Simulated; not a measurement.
Input and output of a field-response calculation (clamped ions) on B (R-3m) from a database structure (r2SCAN). The geometry is the r2SCAN minimum.

```yaml
crystal:
  lattice:
    - [2.4494057263, 1.4141650555, 4.1712016533]
    - [-2.4494057263, 1.4141650555, 4.1712016533]
    - [0.0, -2.8283301109, 4.1712016533]
  atoms:
    - { symbol: B, position: [0.0098644462, 0.6544314414, 0.0098644462] }
    - { symbol: B, position: [0.0098644462, 0.0098644462, 0.6544314414] }
    - { symbol: B, position: [0.6544314414, 0.0098644462, 0.0098644462] }
    - { symbol: B, position: [0.3455685586, 0.9901355538, 0.9901355538] }
    - { symbol: B, position: [0.9901355538, 0.3455685586, 0.9901355538] }
    - { symbol: B, position: [0.9901355538, 0.9901355538, 0.3455685586] }
    - { symbol: B, position: [0.2204984653, 0.6317585049, 0.2204984653] }
    - { symbol: B, position: [0.2204984653, 0.2204984653, 0.6317585049] }
    - { symbol: B, position: [0.6317585049, 0.2204984653, 0.2204984653] }
    - { symbol: B, position: [0.3682414951, 0.7795015347, 0.7795015347] }
    - { symbol: B, position: [0.7795015347, 0.3682414951, 0.7795015347] }
    - { symbol: B, position: [0.7795015347, 0.7795015347, 0.3682414951] }
kpoints:
  mp_grid: { grid: [6, 6, 6] }
hamiltonian:
  xc: r2scan
scf:
  occupations: { method: fixed }
dielectric: {}
```

Some lines of the output have been replaced by numbered gaps.
```
Pseudopotential: B, paw, valence charge 3, recommended cutoff 500 eV (meta_gga)
Functional definition: r2SCAN
Crystal: 12 atoms, lattice volume = 86.691 Å³
Basis set: ecut = 500 eV, 2193 PW (Γ)
Bands: 30, of which v1, the nominal top of the filled ones, is band 18 counted from 1 (17 counted from 0)
Symmetry: 12 space group operations
[1]
SCF 1 converged in 9 iterations: F = -1878.648197 eV  dr2 = 3.47e-12
SCF 1 converged in 3 iterations: F = -1878.624094 eV  dr2 = 3.82e-8
SCF converged after 9 iterations
Free energy (F): -1878.648197 eV
Fermi energy:    9.086998 eV
  ε∞ (high-frequency dielectric tensor):
[2]
  Born effective charges Z* (e; rows j = field, columns β = displacement):
    site 0:
[3]
    site 1:
[4]
    site 2:
[5]
    site 3:
[6]
    site 4:
[7]
    site 5:
[8]
    site 6:
[9]
    site 7:
[10]
    site 8:
[11]
    site 9:
[12]
    site 10:
[13]
    site 11:
[14]
  ε∞ is read to err by 4.0e-2, Z* by 5.0e-3 e
```

Task: Fill in the blanks. They hold ε∞ (with the ionic part, where printed), the Born charges, the count of irreducible k points.

Result:
```
[1]
k-points: 68 of 216 (irreducible under 2 space group operations, time reversal used)
[2]
        9.852495     0.000000     0.000000
        0.000000     9.852495     0.000000
        0.000000     0.000000     7.350475
[3]
        -0.26054   -0.04231   -0.01170
        -0.04231   -0.30940    0.00676
        -0.27645    0.15961    0.05300
[4]
        -0.33383    0.00000    0.00000
         0.00000   -0.23611   -0.01351
         0.00000   -0.31922    0.05300
[5]
        -0.26054    0.04231    0.01170
         0.04231   -0.30940    0.00676
         0.27645    0.15961    0.05300
[6]
        -0.26054    0.04231    0.01170
         0.04231   -0.30940    0.00676
         0.27645    0.15961    0.05300
[7]
        -0.26054   -0.04231   -0.01170
        -0.04231   -0.30940    0.00676
        -0.27645    0.15961    0.05300
[8]
        -0.33383    0.00000    0.00000
         0.00000   -0.23611   -0.01351
         0.00000   -0.31922    0.05300
[9]
         0.51576   -0.39973    0.03666
        -0.39973    0.05419   -0.02117
        -0.05197    0.03000   -0.05300
[10]
        -0.17659    0.00000    0.00000
         0.00000    0.74654    0.04233
         0.00000   -0.06001   -0.05300
[11]
         0.51576    0.39973   -0.03666
         0.39973    0.05419   -0.02117
         0.05197    0.03000   -0.05300
[12]
         0.51576    0.39973   -0.03666
         0.39973    0.05419   -0.02117
         0.05197    0.03000   -0.05300
[13]
         0.51576   -0.39973    0.03666
        -0.39973    0.05419   -0.02117
        -0.05197    0.03000   -0.05300
[14]
        -0.17659    0.00000    0.00000
         0.00000    0.74654    0.04233
         0.00000   -0.06001   -0.05300
```

ε∞: 9.85 along x and y, 7.35 along z. Born charges, averaged over directions: B -0.17 to +0.17 e. The program notes that the ground state's band table doesn't vouch for all the bands that the response reads.

Task: It ran on 1 × NVIDIA H100 80GB HBM3 with 2 threads of AMD EPYC 7R13 Processor (Zen 3) (shared host), load about 4.8 per core. About how long did it take, and how much host memory at the peak?

Result: About 58 s, with a peak of 2.6 GiB.

(Simulation; spin polarisation is off.)
